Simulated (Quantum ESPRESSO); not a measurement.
A calculation with Quantum ESPRESSO 7.5 of In2Au (ASE script, Cartesian positions):

The input run.py:

```python
import numpy as np
from ase.calculators.espresso import Espresso, EspressoProfile
from ase.io import read

atoms = read('In2Au.xyz')

input_data = {
    'control': {'calculation': 'scf', 'prefix': 'pwscf', 'outdir': './tmp', 'tprnfor': True, 'tstress': True, 'disk_io': 'nowf'},
    'system': {'ecutwfc': 56.0, 'ecutrho': 448.0, 'nbnd': 27, 'occupations': 'smearing', 'smearing': 'fd', 'degauss': 0.00367493},
    'electrons': {'conv_thr': 6e-10, 'electron_maxstep': 120, 'mixing_beta': 0.5},
}
pseudopotentials = {'In': 'in_pbesol_v1.4.uspp.F.UPF', 'Au': 'au_pbesol_v1.uspp.F.UPF'}
profile = EspressoProfile(command='mpirun -n 2 pw.x -nk 2', pseudo_dir='pseudo')
dft = Espresso(profile=profile, input_data=input_data, pseudopotentials=pseudopotentials, kpts=(7, 7, 7), koffset=(0, 0, 0))
atoms.calc = dft

print(f'energy {atoms.get_potential_energy():.8f} eV')
print('forces (eV/A)')
print(np.round(atoms.get_forces(), 6))
print('stress (eV/A^3, Voigt)')
print(np.round(atoms.get_stress(), 8))
print(f'Fermi level {dft.get_fermi_level():.4f} eV')
```

File In2Au.xyz:

```xyz
3
Lattice="0.0000000000 3.2510000000 3.2510000000 3.2510000000 0.0000000000 3.2510000000 3.2510000000 3.2510000000 0.0000000000" Properties=species:S:1:pos:R:3 pbc="T T T"
Au     0.0000000000      0.0000000000      0.0000000000
In     4.8765000000      4.8765000000      4.8765000000
In     1.6255000000      1.6255000000      1.6255000000
```

Potentials or basis: GBRV 1.5 PBEsol.

Run with:

```sh
$ OMP_NUM_THREADS=1 python run.py
```

Write the same calculation in another form: native input, structure typed inline.

As run:

pw.in

```
&CONTROL
  calculation = 'scf'
  prefix = 'pwscf'
  outdir = './tmp'
  pseudo_dir = './pseudo'
  tprnfor = .true.
  tstress = .true.
  disk_io = 'low'
/
&SYSTEM
  ibrav = 0
  nat = 3
  ntyp = 2
  ecutwfc = 56
  ecutrho = 448
  nbnd = 27
  occupations = 'smearing'
  smearing = 'fd'
  degauss = 0.00367493
/
&ELECTRONS
  conv_thr = 6d-10
  electron_maxstep = 120
  mixing_beta = 0.5
/
ATOMIC_SPECIES
Au   196.9666 au_pbesol_v1.uspp.F.UPF
In   114.8180 in_pbesol_v1.4.uspp.F.UPF
CELL_PARAMETERS angstrom
   0.0000000000    3.2510000000    3.2510000000
   3.2510000000    0.0000000000    3.2510000000
   3.2510000000    3.2510000000    0.0000000000
ATOMIC_POSITIONS crystal
Au     0.0000000000    0.0000000000    0.0000000000
In     0.7500000000    0.7500000000    0.7500000000
In     0.2500000000    0.2500000000    0.2500000000
K_POINTS automatic
7 7 7 0 0 0
```

Contents of pp_density.in:

```
&INPUTPP
  prefix = 'pwscf'
  outdir = './tmp'
  filplot = 'density.dat'
  plot_num = 0
/
&PLOT
  nfile = 1
  filepp(1) = 'density.dat'
  iflag = 3
  output_format = 6
  fileout = 'density.cube'
/
```

pp_potential.in

```
&INPUTPP
  prefix = 'pwscf'
  outdir = './tmp'
  filplot = 'potential.dat'
  plot_num = 11
/
&PLOT
  nfile = 1
  filepp(1) = 'potential.dat'
  iflag = 3
  output_format = 6
  fileout = 'potential.cube'
/
```

Potentials or basis: GBRV 1.5 PBEsol.

Run with:

```bash
$ OMP_NUM_THREADS=1 mpirun -n 2 pw.x -nk 2 -in pw.in > pw.out
$ OMP_NUM_THREADS=1 mpirun -n 1 pp.x -in pp_density.in > pp_density.out
$ OMP_NUM_THREADS=1 mpirun -n 1 pp.x -in pp_potential.in > pp_potential.out
```

Both were run:

|  | ASE script, Cartesian positions | native input, structure typed inline |
| --- | --- | --- |
| Pressure | 1.1 GPa | 1.1 GPa |
| Band gap on the k mesh | none (metal or under the smearing width) | none (metal or under the smearing width) |

Keys that steer only the numerical path or the files written may differ.

Time and hardware: of two timed runs behind this (PBEsol single point; inputs of 3 atoms), the shorter took 31 s of wall time and the longer 45 s, on 2 MPI ranks of Arm Neoverse V1 or Arm Neoverse V2. The hosts were shared with other jobs.
